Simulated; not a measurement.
## 23Na NMR of the central transition in Na3SbO3

Cell: a computed structure from the Materials Project (it need not be an observed phase).

```cif
data_Na3SbO3
_symmetry_space_group_name_H-M 'I-43m'
_symmetry_Int_Tables_number 217
_cell_length_a 9.4418
_cell_length_b 9.4418
_cell_length_c 9.4418
_cell_angle_alpha 90.000
_cell_angle_beta 90.000
_cell_angle_gamma 90.000
loop_
_atom_site_label
_atom_site_type_symbol
_atom_site_symmetry_multiplicity
_atom_site_Wyckoff_symbol
_atom_site_fract_x
_atom_site_fract_y
_atom_site_fract_z
Na Na 24 g 0.8784 0.6012 0.1216
Sb Sb 8 c 0.3551 0.3551 0.3551
O O 24 g 0.6482 0.1301 0.1301
```

One atom of each set is listed; the run and its k-mesh use a cell of 28 atoms with edges of 8.18, 8.18, 8.18 Å.

The numbers come from a DFT calculation (PBE, plane waves and PAW, scalar-relativistic, 420 eV cutoff, Γ-centred 3×3×3 k-points, Fermi–Dirac smearing 0.02 eV).

23Na has I = 3/2 and Q = 104.0 mb (Pyykkö 2018); at 35.2 T its Larmor frequency is ν₀ = 396.7 MHz. Only the quadrupole interaction is simulated: positions count from each site's isotropic chemical shift, and J coupling is left out, as are shift anisotropy and dipolar coupling, which fast spinning averages.

Task: Simulate the second-order pattern (fast magic-angle spinning, Gaussian broadening 0.09 kHz) of site Na (5 O at 2.36–2.42 Å).

Result: The calculation gives C_Q = 3.35 MHz and η = 0.42, so ν_Q = 1.68 MHz and the centre of gravity lies at -1.89 ppm (-0.751 kHz).

offset (kHz), height and a bar:
```
   -1.904          0 
   -1.821          5 #
   -1.737          9 ###
   -1.654         10 ###
   -1.571         10 ###
   -1.488         11 ###
   -1.404         19 ######
   -1.321         35 ##########
   -1.238         41 ############
   -1.154         48 ##############
   -1.071         71 #####################
   -0.988        100 ##############################
   -0.905         81 ########################
   -0.821         72 ######################
   -0.738         72 #####################
   -0.655         76 #######################
   -0.571         92 ############################
   -0.488         99 ##############################
   -0.405         76 #######################
   -0.322         63 ###################
   -0.238         56 #################
   -0.155         48 ##############
   -0.072         19 ######
    0.012          1
```

The largest force is 0.6 eV/Å, so the atoms aren't at the calculated equilibrium and relaxing them would move these values.

The run took 18 s of wall time (18 s of CPU time) and 0.82 GiB at its peak, on 1 thread of Intel Xeon 6975P-C (Granite Rapids) (x86_64; 48 cores open to the job, memory cap 2.5 GiB, no GPU), a shared host with a load of 0.3 a core.
